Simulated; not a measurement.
# Ti, one cell by several methods

```
Ti
1.0
    -1.62582    1.62582    1.62582
     1.62582   -1.62582    1.62582
     1.62582    1.62582   -1.62582
Ti
1
Direct
  0.00000 0.00000 0.00000
```

The cell is the one relaxed in the Materials Project (mp-73), not relaxed further here; entries there can be hypothetical.

All numbers are computed: DFT, r2SCAN, PAW with the program's default frozen-core files, scalar-relativistic; DFT, r2SCAN, all-electron LAPW, scalar-relativistic.

For PAW: a Γ-centred 18×18×18 k mesh, Fermi–Dirac smearing of 0.05 eV, cutoff 500 eV, no spin polarisation; the PAW files were made with PBE, and the program remakes their frozen cores for this functional. LAPW targets a basis error of 1 meV/atom. The runs share mesh, smearing and spin set-up. Plane-wave (PAW) pressures include the program's estimate of the Pulay term.

Stress and pressure are positive in compression.

Levels count from the Fermi level.

PAW results:

| quantity | PAW |
| --- | --- |
| pressure (GPa) | 0.06 |
| highest filled level at N (eV) | -0.346 |
| lowest empty level at N (eV) | 0.998 |
| highest filled level at H (eV) | -2.302 |
| lowest empty level at H (eV) | 4.165 |
| highest filled level at Γ (eV) | -6.389 |
| lowest empty level at Γ (eV) | 1.146 |

Problem. What does all-electron LAPW give for the same quantities?

Solution. 
```tsv
quantity	LAPW
pressure (GPa)	0.10
highest filled level at N (eV)	-0.344
lowest empty level at N (eV)	0.993
highest filled level at H (eV)	-2.300
lowest empty level at H (eV)	4.163
highest filled level at Γ (eV)	-6.390
lowest empty level at Γ (eV)	1.147
```

Time and hardware: of two timed runs behind this, the shorter took 9.6 s of wall time and the longer 10 s, on one thread of Arm Neoverse V2. Launch command: `dft run input.yaml --threads 1 --pin off --max-ram 2048MiB --backend cpu --events-out ev --progress --plain --runs-dir out`. The hosts were shared with other jobs. The program was a development build.
